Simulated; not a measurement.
VH (Fm-3m); total moment held at 0.5 μB.

```yaml
crystal:
  lattice:
    - [0.00000, 1.96375, 1.96375]
    - [1.96375, 0.00000, 1.96375]
    - [1.96375, 1.96375, 0.00000]
  atoms:
    - { symbol: V, position: [0.00000, 0.00000, 0.00000] }
    - { symbol: H, position: [0.50000, 0.50000, 0.50000] }
```

Geometry: a structure from the Materials Project; nothing is relaxed.

Functional, mesh and filling: PBE, 13×13×13 k mesh, Fermi–Dirac smearing of 0.05 eV. PAW means the program on its default frozen-core files. Site moments are integrated in spheres about the atoms. Start moments (μB): V1 0.5.

The self-consistent cycle went as follows.

```json
{"iteration": "1", "Harris–Foulkes energy less the last (meV)": "-392.848", "density residual (eV)": "1.4e+00", "M (μB)": "0.5000", "∫|m| (μB)": "0.5018"}
{"iteration": "2", "Harris–Foulkes energy less the last (meV)": "-3.081", "density residual (eV)": "6.6e-02", "M (μB)": "0.5000", "∫|m| (μB)": "0.5034"}
{"iteration": "3", "Harris–Foulkes energy less the last (meV)": "3.338", "density residual (eV)": "1.9e-02", "M (μB)": "0.5000", "∫|m| (μB)": "0.5043"}
{"iteration": "4", "Harris–Foulkes energy less the last (meV)": "0.164", "density residual (eV)": "2.4e-04", "M (μB)": "0.5000", "∫|m| (μB)": "0.5060"}
{"iteration": "5", "Harris–Foulkes energy less the last (meV)": "-0.001", "density residual (eV)": "7.8e-06", "M (μB)": "0.5000", "∫|m| (μB)": "0.5066"}
{"iteration": "6", "Harris–Foulkes energy less the last (meV)": "0.000", "density residual (eV)": "1.9e-07", "M (μB)": "0.5000", "∫|m| (μB)": "0.5067"}
{"iteration": "7", "Harris–Foulkes energy less the last (meV)": "0.000", "density residual (eV)": "1.1e-08", "M (μB)": "0.5000", "∫|m| (μB)": "0.5068"}
{"iteration": "8", "Harris–Foulkes energy less the last (meV)": "0.000", "density residual (eV)": "2.9e-10", "M (μB)": "0.5000", "∫|m| (μB)": "0.5068"}
```

Site moments (μB): V1 0.33, H2 0.02. Cell moment 0.50 μB.

The runs typed with the search for lower states off end where their start leads. None of this fixes the real material's magnetic order: only patterns that fit the cell were computed, at zero temperature, with a functional that can overstate moments.

The run behind this (2 atoms in its input) needed 1.9 s on one thread of Arm Neoverse V2, with a peak memory of 0.27 GiB. Launch command: `dft run input.yaml --threads 1 --pin off --max-ram 3072MiB --backend cpu --events-out ev --progress --plain --runs-dir out`. The host was shared, so the time is rough. The program was a development build.
